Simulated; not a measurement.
**Spin spirals in GdCd (Pm-3m)**

Geometry: a structure from the Materials Project; nothing is relaxed.

Functional, mesh and filling: PBE, 8×8×8 k mesh, Fermi–Dirac smearing of 0.05 eV. PAW means the program on its default frozen-core files; LAPW is all-electron LAPW. Site moments are integrated in spheres about the atoms, whose radii differ between the methods.

The reference run was typed so:

```yaml
crystal:
  lattice:
    - [3.75958674, 0.0, 0.0]
    - [0.0, 3.75958674, 0.0]
    - [0.0, 0.0, 3.75958674]
  atoms:
    - { symbol: Gd, position: [0.5, 0.5, 0.5], spin: 7.1, spin_axis: [-1.0, 0.0, 0.0] }
    - { symbol: Cd, position: [0.0, 0.0, 0.0] }
magnetization:
  noncollinear: true
  spin_spiral: { q: [0.0, 0.0, 0.0] }
kpoints:
  mp_grid: { grid: [8, 8, 8] }
scf:
  occupations: { method: fermi_dirac, width: 0.05 }
hamiltonian:
  xc: pbe
  pseudopotentials: { kind: paw }
output:
  eigenvalues: false
```

Command: `dft run input.yaml --threads 2 --pin off --max-ram 5120MiB --backend cpu --events-out ev --progress --plain --runs-dir out`

The input for «spiral at 0.25 of the way from Γ to R» by LAPW differs from it in these lines, output keys apart:

```diff
-  spin_spiral: { q: [0.0, 0.0, 0.0] }
+  spin_spiral: { q: [0.125, 0.125, 0.125] }
-  mp_grid: { grid: [8, 8, 8] }
+  mp_grid: { grid: [8, 8, 8], shift: [0.5, 0.5, 0.5] }
-  pseudopotentials: { kind: paw }
+  pseudopotentials: { kind: all_electron, lapw: { basis_error: 0.0005 } }
```

Flat spirals without spin–orbit coupling: moments start in the xy plane and turn about z by q·R from cell to cell, and their directions inside a cell are free. q runs from Γ to R = (0.500, 0.500, 0.500) in reciprocal cell vectors. Energies count from each method's run at q = 0. Each q is a vector of the k mesh, and the mesh is shifted by q/2 where needed, so that both spin components are sampled on the same points as at q = 0. In the program a GGA is taken by the program's default for non-collinear spins.

```json
{"fraction of Γ–R": "0.000", "q (1/Å)": "0.000", "ΔF PAW (meV/cell)": "0.0", "ΔF LAPW (meV/cell)": "0.0", "largest moment, PAW (μB)": "7.15"}
{"fraction of Γ–R": "0.250", "q (1/Å)": "0.362", "ΔF PAW (meV/cell)": "+6.2", "ΔF LAPW (meV/cell)": "+6.2", "largest moment, PAW (μB)": "7.15"}
{"fraction of Γ–R": "0.500", "q (1/Å)": "0.724", "ΔF PAW (meV/cell)": "+21.6", "ΔF LAPW (meV/cell)": "+21.4", "largest moment, PAW (μB)": "?"}
{"fraction of Γ–R": "0.750", "q (1/Å)": "1.086", "ΔF PAW (meV/cell)": "+45.9", "ΔF LAPW (meV/cell)": "–", "largest moment, PAW (μB)": "7.03"}
{"fraction of Γ–R": "1.000", "q (1/Å)": "1.447", "ΔF PAW (meV/cell)": "+47.9", "ΔF LAPW (meV/cell)": "–", "largest moment, PAW (μB)": "?"}
```

Q: Give the missing entry: row "0.500", column "largest moment, PAW (μB)".

A: 7.11.

Q: Fill in "largest moment, PAW (μB)" for the row "1.000".

A: 7.01.

q = 0 is the lowest point of the line, so the state at q = 0 is stable against these spirals.

Without U a semilocal functional puts the f levels too near the Fermi level, which can change moments and the order of magnetic states; site and cell moments are spin moments. Spin–orbit coupling is left out although heavy atoms are present. In at least one run the program's final test of stability wasn't made or came to no verdict. With open f shells a run can end in a state that isn't the lowest. The magnetic state is the one that this cell and start allow. It needn't be the compound's measured order, which may need a larger cell or be absent.

Cost: 8 timed runs behind this (inputs of 2 atoms) took 22 s to 2.9 min of wall time each (median 41 s), on 2 threads of Intel Xeon Platinum 8488C (Sapphire Rapids). The hosts were shared, and the program was a development build.
